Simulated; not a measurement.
Input for the program (plane-wave DFT, PAW):

```yaml
crystal:
  lattice:
    - [2.0882072174, 1.2056269991, 3.4835638374]
    - [-2.0882072174, 1.2056269991, 3.4835638374]
    - [0.0, -2.4112539982, 3.4835638374]
  atoms:
    - { symbol: Sb, position: [0.2317890453, 0.2317890453, 0.2317890453] }
    - { symbol: As, position: [0.7682089547, 0.7682089547, 0.7682089547] }
basis:
  ecutwfc: 420
kpoints:
  mp_grid: { grid: [12, 12, 12] }
hamiltonian:
  xc: pbe
scf:
  occupations: { method: gaussian, width: 0.1 }
output:
  forces: true
  stress: true
  eigenvalues: true
```

Run as
```bash
dft run input.yaml --threads 1 --pin off --max-ram 1331MiB --backend cpu --events-out ev --progress --plain --runs-dir out
```

The calculation used DFT PBE, scalar-relativistic, plane waves, PAW.

Abridged output (iterations and final results):

```
SCF iter   1: F=—  HF=-11340.625781 eV  |F-HF|=—  |Δ(HF+E_count)|=         —  Δρ=2.24e-3  dr2=4.29e-3  ethr=1.77e-3  ⟨swp⟩=5.6  Hψ=17520  notcnv=0
SCF iter   2: F=—  HF=-11340.624020 eV  |F-HF|=—  |Δ(HF+E_count)|=   1.76e-3  Δρ=1.08e-3  dr2=9.38e-4  ethr=1.43e-5  ⟨swp⟩=2.6  Hψ=7004  notcnv=0
SCF iter   3: F=—  HF=-11340.623910 eV  |F-HF|=—  |Δ(HF+E_count)|=   1.10e-4  Δρ=2.77e-4  dr2=5.31e-5  ethr=3.13e-6  ⟨swp⟩=2.7  Hψ=5508  notcnv=0
SCF iter   4: F=—  HF=-11340.623898 eV  |F-HF|=—  |Δ(HF+E_count)|=   1.23e-5  Δρ=1.13e-4  dr2=9.85e-6  ethr=1.77e-7  ⟨swp⟩=2.0  Hψ=6428  notcnv=0
SCF iter   5: F=—  HF=-11340.623896 eV  |F-HF|=—  |Δ(HF+E_count)|=   1.66e-6  Δρ=5.27e-5  dr2=2.42e-6  ethr=3.28e-8  ⟨swp⟩=2.0  Hψ=6428  notcnv=0
SCF iter   6: F=—  HF=-11340.623896 eV  |F-HF|=—  |Δ(HF+E_count)|=   1.07e-7  Δρ=1.97e-5  dr2=2.89e-7  ethr=8.06e-9  ⟨swp⟩=2.6  Hψ=5673  notcnv=0
SCF iter   7: F=-11340.623896 eV  HF=-11340.623896 eV  |F-HF|=5.21e-9  |Δ(HF+E_count)|=   8.44e-8  Δρ=6.04e-6  dr2=2.82e-8  ethr=3.33e-10  ⟨swp⟩=5.7  Hψ=15556  notcnv=0
SCF 1 converged in 7 iterations: F = -11340.623896 eV  dr2 = 2.82e-8
SCF converged after 7 iterations
Free energy (F): -11340.623896 eV
Harris-Foulkes:  -11340.623896 eV  (|F-HF|=5.21e-9)
Internal energy: -11340.623289 eV  (E = F + TS)
E sigma→0 (E₀):  -11340.623593 eV
Entropy (-TS):   -0.000607 eV (-0.303 meV/atom)
Fermi energy:    9.878089 eV
--- Per-component energies (eV) ---
  E_band       = -410.400253
  E_kinetic    = 308.500417
  E_local      = -3308.836328  (includes V_loc(G=0)·N_el)
  E_nonlocal   = -308.919939
  E_hartree    = 1667.285303
  E_xc         = -217.341282
  E_vxc        = -175.001480  (∫ρ·V_xc dr)
  E_paw        = -6409.532126  (= ΣΔE_a)
  E_vpaw       = -260.712724  (= ΣTr[D̂ρ^β])
  E_aug_tail   = 0.000006  (compensation charges beyond the density's cutoff)
  E_ewald      = -3071.779340
  E_smearing   = -0.000607  (= −TS)
--- Forces (eV/Å), atoms counted from 1 ---
  atom   1  Sb     0.00000000     0.00000000     0.07002645
  atom   2  As     0.00000000     0.00000000    -0.07001601
--- Stress (GPa, compression-positive) ---
       -1.004555       0.000000       0.000000
        0.000000      -1.004555       0.000000
        0.000000       0.000000       1.824889
  P = ⅓ Tr σ = -0.0614 GPa (-0.614 kbar)
--- Band table (eV; the first three rows and the last of 189) ---
  k-point 0: bands = ["-25.9035", "-25.9035", "-25.8869", "-25.8869", "-25.8791", "-19.3970", "-19.3970", "-19.3724", "-19.3724", "-19.3652", "-3.4933", "4.6331", "7.9864", "7.9864", "8.3118", "12.2771", "13.0365", "13.0365", "15.6542"]
  k-point 1: bands = ["-25.9035", "-25.9034", "-25.8869", "-25.8869", "-25.8790", "-19.3971", "-19.3967", "-19.3726", "-19.3724", "-19.3649", "-3.4157", "4.2945", "7.9726", "8.1078", "8.3579", "12.2011", "12.8322", "12.8548", "15.3692"]
  k-point 2: bands = ["-25.9034", "-25.9032", "-25.8869", "-25.8868", "-25.8789", "-19.3974", "-19.3956", "-19.3731", "-19.3726", "-19.3641", "-3.1849", "3.4853", "7.9411", "8.1924", "8.5999", "11.8939", "12.3523", "12.3679", "15.1383"]
  k-point 188: bands = ["-25.9034", "-25.9034", "-25.8862", "-25.8862", "-25.8788", "-19.3988", "-19.3988", "-19.3691", "-19.3691", "-19.3638", "-1.8941", "0.7869", "8.3829", "8.3829", "8.9952", "10.1946", "10.1946", "11.0462", "17.7626"]
```

The run converged.

Cost: the PBE single point behind this (2 atoms in its input) took 33 s of wall time on one thread (processor not recorded). The program was a development build.
